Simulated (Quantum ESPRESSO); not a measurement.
# TaSe2 (P-3m1) in Quantum ESPRESSO: further runs

One crystal, TaSe2, is run at these levels: PBE, HSE06; tasks: single point.

Everything below comes from runs of Quantum ESPRESSO 7.5. Logs are shortened: lines on timing, memory, paths and dates and some standing lists are left out, and cuts for length are marked.

## 1. Starting point

Symmetry: P-3m1, No. 164, trigonal system. The conventional cell has a = 3.510 Å, b = 3.510 Å, c = 6.600 Å, α = 90.00°, β = 90.00°, γ = 120.00°. Ta (site symmetry -3m) has 6 Se at 2.60 Å as nearest neighbours. Se (site symmetry 3m) has 3 Ta at 2.60 Å as nearest neighbours.

The cell is a database's computed one.

## 2. Single point, PBE

Contents of pw.in:

```
&CONTROL
  calculation = 'scf'
  prefix = 'pwscf'
  outdir = './tmp'
  pseudo_dir = './pseudo'
  tprnfor = .true.
  tstress = .true.
  disk_io = 'nowf'
/
&SYSTEM
  ibrav = 0
  nat = 3
  ntyp = 2
  ecutwfc = 75
  nbnd = 28
  occupations = 'smearing'
  smearing = 'fd'
  degauss = 0.00367493
/
&ELECTRONS
  conv_thr = 6d-10
  electron_maxstep = 120
  mixing_beta = 0.5
/
ATOMIC_SPECIES
Ta   180.9479 Ta_ONCV_PBE-1.2.upf
Se    78.9710 Se_ONCV_PBE-1.2.upf
CELL_PARAMETERS angstrom
   3.5098476785    0.0000000000    0.0000000000
  -1.7549238393    3.0396172530    0.0000000000
   0.0000000000    0.0000000000    6.5995988500
ATOMIC_POSITIONS crystal
Ta     0.0000000000    0.0000000000    0.0000000000
Se     0.3333333333    0.6666666667    0.2466072700
Se     0.6666666667    0.3333333333    0.7533927300
K_POINTS automatic
4 4 2 0 0 0
```

Potentials or basis: SG15 PBE 1.2.

Run with:

```
> OMP_NUM_THREADS=1 mpirun -n 2 pw.x -nk 2 -in pw.in > pw.out
```

pw.out:

```text
This program is part of the open-source Quantum ESPRESSO suite
     for quantum simulation of materials; please cite
         "P. Giannozzi et al., J. Phys.:Condens. Matter 21 395502 (2009);
         "P. Giannozzi et al., J. Phys.:Condens. Matter 29 465901 (2017);
         "P. Giannozzi et al., J. Chem. Phys. 152 154105 (2020);
     in publications or presentations arising from this work. More details at

     Message from routine setup:
     using ibrav=0 with symmetry is DISCOURAGED, use correct ibrav instead

     K-points division:     npool     =       2
     Subspace diagonalization in iterative solution of the eigenvalue problem:
     a serial algorithm will be used

     G-vector sticks info
     --------------------
     sticks:   dense  smooth     PW     G-vecs:    dense   smooth      PW
     Sum         913     913    253                41781    41781    6349

     Using Slab Decomposition

     bravais-lattice index     =            0
     lattice parameter (alat)  =       6.6327  a.u.
     unit-cell volume          =     475.1397 (a.u.)^3
     number of atoms/cell      =            3
     number of atomic types    =            2
     number of electrons       =        39.00
     number of Kohn-Sham states=           28
     kinetic-energy cutoff     =      75.0000  Ry
     charge density cutoff     =     300.0000  Ry
     scf convergence threshold =      6.0E-10
     mixing beta               =       0.5000
     number of iterations used =            8  plain     mixing
     Exchange-correlation= PBE
                           (   1   4   3   4   0   0   0)

     celldm(1)=   6.632651  celldm(2)=   0.000000  celldm(3)=   0.000000
     celldm(4)=   0.000000  celldm(5)=   0.000000  celldm(6)=   0.000000

     crystal axes: (cart. coord. in units of alat)
               a(1) = (   1.000000   0.000000   0.000000 )
               a(2) = (  -0.500000   0.866025   0.000000 )
               a(3) = (   0.000000   0.000000   1.880309 )

     reciprocal axes: (cart. coord. in units 2 pi/alat)
               b(1) = (  1.000000  0.577350 -0.000000 )
               b(2) = (  0.000000  1.154701  0.000000 )
               b(3) = (  0.000000 -0.000000  0.531827 )

     PseudoPot. # 1 for Ta read from file:
     Ta_ONCV_PBE-1.2.upf
     Pseudo is Norm-conserving, Zval = 27.0
     Generated using ONCVPSP code by D. R. Hamann
     Using radial grid of  602 points,  8 beta functions with:
                l(1) =   0
                l(2) =   0
                l(3) =   1
                l(4) =   1
                l(5) =   2
                l(6) =   2
                l(7) =   3
                l(8) =   3

     PseudoPot. # 2 for Se read from file:
     Se_ONCV_PBE-1.2.upf
     Pseudo is Norm-conserving, Zval =  6.0
     Generated using ONCVPSP code by D. R. Hamann
     Using radial grid of  602 points,  6 beta functions with:
                l(1) =   0
                l(2) =   0
                l(3) =   1
                l(4) =   1
                l(5) =   2
                l(6) =   2

     atomic species   valence    mass     pseudopotential
     Ta               27.00   180.94790     Ta( 1.00)
     Se                6.00    78.97100     Se( 1.00)

     12 Sym. Ops., with inversion, found

   Cartesian axes

     site n.     atom                  positions (alat units)
         1        Ta     tau(   1) = (   0.0000000   0.0000000   0.0000000  )
         2        Se     tau(   2) = (  -0.0000000   0.5773503   0.4636979  )
         3        Se     tau(   3) = (   0.5000000   0.2886751   1.4166113  )

     number of k points=     8  Fermi-Dirac smearing, width (Ry)=  0.0037
                       cart. coord. in units 2pi/alat
        k(    1) = (   0.0000000   0.0000000   0.0000000), wk =   0.0625000
        k(    2) = (   0.0000000   0.0000000  -0.2659137), wk =   0.0625000
        k(    3) = (   0.0000000   0.2886751   0.0000000), wk =   0.3750000
        k(    4) = (   0.0000000   0.2886751  -0.2659137), wk =   0.3750000
        k(    5) = (   0.0000000  -0.5773503   0.0000000), wk =   0.1875000
        k(    6) = (   0.0000000  -0.5773503  -0.2659137), wk =   0.1875000
        k(    7) = (   0.2500000   0.4330127   0.0000000), wk =   0.3750000
        k(    8) = (   0.2500000   0.4330127  -0.2659137), wk =   0.3750000

     Dense  grid:    41781 G-vectors     FFT dimensions: (  40,  40,  72)

     Initial potential from superposition of free atoms

     starting charge      38.8748, renormalised to      39.0000
     Starting wfcs are random

     Self-consistent Calculation

     iteration #  1     ecut=    75.00 Ry     beta= 0.50
     Davidson diagonalization with overlap
     ethr =  1.00E-02,  avg # of iterations = 11.5

     Threshold (ethr) on eigenvalues was too large:
     Diagonalizing with lowered threshold

     Davidson diagonalization with overlap
     ethr =  6.42E-04,  avg # of iterations =  1.9

     total energy              =    -534.55602228 Ry
     estimated scf accuracy    <       0.23737369 Ry

     iteration #  2     ecut=    75.00 Ry     beta= 0.50
     Davidson diagonalization with overlap
     ethr =  6.09E-04,  avg # of iterations =  2.4

     total energy              =    -534.54732919 Ry
     estimated scf accuracy    <       0.68174813 Ry

     iteration #  3     ecut=    75.00 Ry     beta= 0.50
     Davidson diagonalization with overlap
     ethr =  6.09E-04,  avg # of iterations =  2.0

     total energy              =    -534.65280758 Ry
     estimated scf accuracy    <       0.01803194 Ry

     iteration #  4     ecut=    75.00 Ry     beta= 0.50
     Davidson diagonalization with overlap
     ethr =  4.62E-05,  avg # of iterations =  1.2

     total energy              =    -534.65464284 Ry
     estimated scf accuracy    <       0.00093599 Ry

     iteration #  5     ecut=    75.00 Ry     beta= 0.50
     Davidson diagonalization with overlap
     ethr =  2.40E-06,  avg # of iterations =  5.4

     total energy              =    -534.65469558 Ry
     estimated scf accuracy    <       0.00007829 Ry

     iteration #  6     ecut=    75.00 Ry     beta= 0.50
     Davidson diagonalization with overlap
     ethr =  2.01E-07,  avg # of iterations =  1.4

     total energy              =    -534.65470735 Ry
     estimated scf accuracy    <       0.00000098 Ry

     iteration #  7     ecut=    75.00 Ry     beta= 0.50
     Davidson diagonalization with overlap
     ethr =  2.52E-09,  avg # of iterations =  2.9

     total energy              =    -534.65470771 Ry
     estimated scf accuracy    <       0.00000016 Ry

     iteration #  8     ecut=    75.00 Ry     beta= 0.50
     Davidson diagonalization with overlap
     ethr =  4.18E-10,  avg # of iterations =  2.1

     total energy              =    -534.65470775 Ry
     estimated scf accuracy    <       0.00000001 Ry

     iteration #  9     ecut=    75.00 Ry     beta= 0.50
     Davidson diagonalization with overlap
     ethr =  2.61E-11,  avg # of iterations =  2.0

     End of self-consistent calculation

          k = 0.0000 0.0000 0.0000 (  5237 PWs)   bands (ev):

   -56.9193 -23.3623 -23.3623 -23.3238  -8.7488  -8.7285  -8.6149  -8.6149
    -8.5803  -8.5756  -8.5756  -2.7186  -1.3608   5.5977   8.7277   8.7277
    10.6225  11.8082  11.8082  11.9074  12.1085  12.1085  15.8295  15.8295
    16.1736  17.0964  21.0525  21.0525

          k = 0.0000 0.0000-0.2659 (  5170 PWs)   bands (ev):

   -56.9193 -23.3623 -23.3623 -23.3239  -8.7488  -8.7285  -8.6149  -8.6149
    -8.5803  -8.5756  -8.5756  -2.5580  -1.6205   6.4354   8.7467   8.7467
     8.7670  11.7170  11.7170  12.0986  12.0986  12.6530  16.0538  16.0538
    17.2724  17.9545  20.1236  21.1465

          k = 0.0000 0.2887 0.0000 (  5214 PWs)   bands (ev):

   -56.9161 -23.4492 -23.3825 -23.3061  -8.7436  -8.7338  -8.6166  -8.6124
    -8.5784  -8.5773  -8.5763  -2.0031  -1.2114   6.5347   7.6005   8.1490
     8.9099  10.3129  10.3626  11.4736  13.2279  13.4788  15.6938  15.9940
    18.3234  18.7810  19.7368  21.1781

          k = 0.0000 0.2887-0.2659 (  5216 PWs)   bands (ev):

   -56.9161 -23.4492 -23.3825 -23.3061  -8.7436  -8.7338  -8.6166  -8.6124
    -8.5784  -8.5773  -8.5763  -1.8596  -1.3943   6.9694   7.2802   8.3410
     8.8868   9.7827  10.3916  11.5397  13.5518  13.7843  15.1004  15.8468
    17.9952  18.5257  20.2106  21.9796

          k = 0.0000-0.5774 0.0000 (  5226 PWs)   bands (ev):

   -56.9129 -23.5345 -23.4026 -23.2883  -8.7390  -8.7384  -8.6183  -8.6100
    -8.5811  -8.5769  -8.5742  -1.2520  -0.8602   5.6172   7.4797   7.9758
     8.6585   8.9064  10.2851  11.0888  14.0293  14.5188  15.6578  16.5031
    17.0577  18.1636  20.0856  20.1556

          k = 0.0000-0.5774-0.2659 (  5232 PWs)   bands (ev):

   -56.9129 -23.5345 -23.4026 -23.2883  -8.7390  -8.7384  -8.6183  -8.6100
    -8.5811  -8.5769  -8.5742  -1.3112  -0.7832   5.5786   7.0955   7.9955
     8.5753   9.7674  10.4690  10.7973  14.0284  14.5147  16.0615  16.1109
    16.2768  17.5681  18.3013  21.8428

          k = 0.2500 0.4330 0.0000 (  5219 PWs)   bands (ev):

   -56.9129 -23.5018 -23.4359 -23.2884  -8.7391  -8.7384  -8.6161  -8.6121
    -8.5801  -8.5780  -8.5744  -1.1173  -1.0215   6.5389   7.2283   7.9166
     8.2353   8.4402   9.3822  12.7467  13.3293  14.2743  14.9559  16.7084
    17.3472  19.3163  20.4649  20.9205

          k = 0.2500 0.4330-0.2659 (  5208 PWs)   bands (ev):

   -56.9129 -23.5018 -23.4359 -23.2884  -8.7391  -8.7384  -8.6161  -8.6121
    -8.5801  -8.5780  -8.5744  -1.1032  -1.0346   6.5003   6.9646   8.2013
     8.3697   8.6232   9.2599  12.7108  12.7414  14.2815  15.3164  16.6962
    18.2121  19.1779  19.2093  20.3903

     the Fermi energy is    11.7642 ev

!    total energy              =    -534.65470775 Ry
     estimated scf accuracy    <          2.0E-10 Ry
     smearing contrib. (-TS)   =      -0.00071865 Ry
     internal energy E=F+TS    =    -534.65398910 Ry

     The total energy is F=E-TS. E is the sum of the following terms:
     one-electron contribution =    -452.51846435 Ry
     hartree contribution      =     248.22061686 Ry
     xc contribution           =     -48.85836735 Ry
     ewald contribution        =    -281.49777426 Ry

     convergence has been achieved in   9 iterations

     Forces acting on atoms (cartesian axes, Ry/au):

     atom    1 type  1   force =     0.00000000    0.00000000    0.00000000
     atom    2 type  2   force =     0.00000000    0.00000000    0.01275380
     atom    3 type  2   force =    -0.00000000   -0.00000000   -0.01275380

     Total force =     0.018037     Total SCF correction =     0.000003

     Computing stress (Cartesian axis) and pressure

          total   stress  (Ry/bohr**3)                   (kbar)     P=       12.96
   0.00001485   0.00000000   0.00000000            2.18        0.00        0.00
   0.00000000   0.00001485   0.00000000            0.00        2.18        0.00
   0.00000000   0.00000000   0.00023463            0.00        0.00       34.52

=------------------------------------------------------------------------------=
   JOB DONE.
=------------------------------------------------------------------------------=
```

Wall time 13 s (2 MPI ranks of Arm Neoverse V1, shared host); peak memory 0.18 GiB.

Results:

```
Free energy            : -7274.3479 eV
Pressure               : 1.3 GPa
Largest force          : 0.328 eV/Å
Band gap on the k mesh : none (metal or under the smearing width)
```

Forces in eV/Å, atoms in the order of the input:
```
Ta   0.000  0.000  0.000
Se   0.000  0.000  0.328
Se   0.000  0.000 -0.328
```

Caveat: the k mesh is coarse (spacing up to 0.52 Å⁻¹), so the values aren't converged; this functional lacks dispersion, which binds the layers, so the pressure and a relaxed spacing across them are unreliable.

(Continued in part 2 of 2.)
